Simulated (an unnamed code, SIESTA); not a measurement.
This is a calculation of ZrSnTe for the unnamed code. The cell comes from a database or a generator and needn't be the stable form of this composition.

The input input.yaml:

```yaml
crystal:
  lattice:
    - [4.09707926, 0.0, 0.0]
    - [0.0, 4.09707926, 0.0]
    - [0.0, 0.0, 8.78583658]
  atoms:
    - { symbol: Te, position: [0.0, 0.5, 0.38058654] }
    - { symbol: Te, position: [0.5, 0.0, 0.61941346] }
    - { symbol: Sn, position: [0.5, 0.5, 0.0] }
    - { symbol: Sn, position: [0.0, 0.0, 0.0] }
    - { symbol: Zr, position: [0.0, 0.5, 0.73643463] }
    - { symbol: Zr, position: [0.5, 0.0, 0.26356537] }
kpoints:
  mp_grid: { grid: [7, 7, 3] }
scf:
  occupations: { method: fermi_dirac, width: 0.05 }
hamiltonian:
  xc: pbesol
  pseudopotentials: { kind: all_electron, lapw: { basis_error: 0.001 } }
output:
  forces: true
  stress: true
  eigenvalues: true
  populations: true
```

Potentials or basis: all-electron LAPW, scalar-relativistic.

Command:

```console
$ dft run input.yaml --threads 4 --pin off --max-ram 12288MiB --backend cpu --events-out ev --progress --plain --runs-dir out
```

What does the same run look like in SIESTA 5.4.2? Potentials or basis there: files PseudoDojo sr-pbesol-0.4.1-standard, DZP (energy shift 0.003 Ry; two zetas on semicore shells).

As run (cutoffs and basis follow the program's own potentials, and thresholds, step limits or extra output files can differ):

Contents of ZrSnTe.fdf:

```
SystemName                      ZrSnTe
SystemLabel                     ZrSnTe
NumberOfSpecies                 3
NumberOfAtoms                   6
%block ChemicalSpeciesLabel
  1  52 Te
  2  50 Sn
  3  40 Zr
%endblock ChemicalSpeciesLabel

LatticeConstant                 1.0 Ang
%block LatticeVectors
     4.0970792600     0.0000000000     0.0000000000
     0.0000000000     4.0970792600     0.0000000000
     0.0000000000     0.0000000000     8.7858365800
%endblock LatticeVectors
AtomicCoordinatesFormat         Fractional
%block AtomicCoordinatesAndAtomicSpecies
     0.0000000000     0.5000000000     0.3805865400  1  Te
     0.5000000000     0.0000000000     0.6194134600  1  Te
     0.5000000000     0.5000000000     0.0000000000  2  Sn
     0.0000000000     0.0000000000     0.0000000000  2  Sn
     0.0000000000     0.5000000000     0.7364346300  3  Zr
     0.5000000000     0.0000000000     0.2635653700  3  Zr
%endblock AtomicCoordinatesAndAtomicSpecies

%block kgrid.MonkhorstPack
    7   0   0  0.0
    0   7   0  0.0
    0   0   3  0.0
%endblock kgrid.MonkhorstPack
XC.Functional                   GGA
XC.Authors                      PBEsol
PAO.BasisSize                   DZP
PAO.EnergyShift                 0.003 Ry
Mesh.Cutoff                     800 Ry
OccupationFunction              FD
ElectronicTemperature           0.05 eV
MaxSCFIterations                120
SCF.MustConverge                false
SCF.Mixer.Method                Pulay
SCF.Mixer.Weight                0.25
SCF.Mixer.History               8
SCF.DM.Tolerance                5.0e-05
SCF.H.Tolerance                 1.0e-03 eV
WriteForces                     true
Charge.Mulliken                 end
Charge.Hirshfeld                end
Charge.Voronoi                  end
SaveRho                         true
SaveElectrostaticPotential      true
%block PAO.Basis
  Te 4
  n=5 0 2
    5.613 0.000
  n=5 1 2
    7.253 0.000
  n=4 2 2
    3.260 0.000
  n=5 2 1
    7.253
  Sn 4
  n=5 0 2
    6.406 0.000
  n=5 1 2
    8.599 0.000
  n=4 2 2
    3.767 0.000
  n=5 2 1
    8.599
  Zr 5
  n=4 0 2
    3.497 0.000
  n=5 0 2
    8.986 0.000
  n=4 1 2
    4.065 0.000
  n=5 1 1
    8.986
  n=4 2 2
    7.326 0.000
%endblock PAO.Basis
```

Potentials or basis: PseudoDojo 0.4 standard (PBEsol files), converted to PSML, two zetas on semicore shells, DZP (energy shift 0.003 Ry; two zetas on semicore shells).

Launch:

```bash
$ siesta ZrSnTe.fdf > ZrSnTe.out 2>&1
```

Both were run:

|  | unnamed code | SIESTA |
| --- | --- | --- |
| Pressure | -3.2 GPa | -2.1 GPa |

Where the unnamed code's input types no cutoff or centring, it takes its own default and a Γ-centred mesh.

Pressure is positive in compression.

Wall-clock times with 6 atoms in the input: PBEsol single point in the unnamed code, 16 s on 4 threads of Arm Neoverse V2. The times give a sense of scale. The hosts were shared, so the times are rough. The unnamed code was a development build.
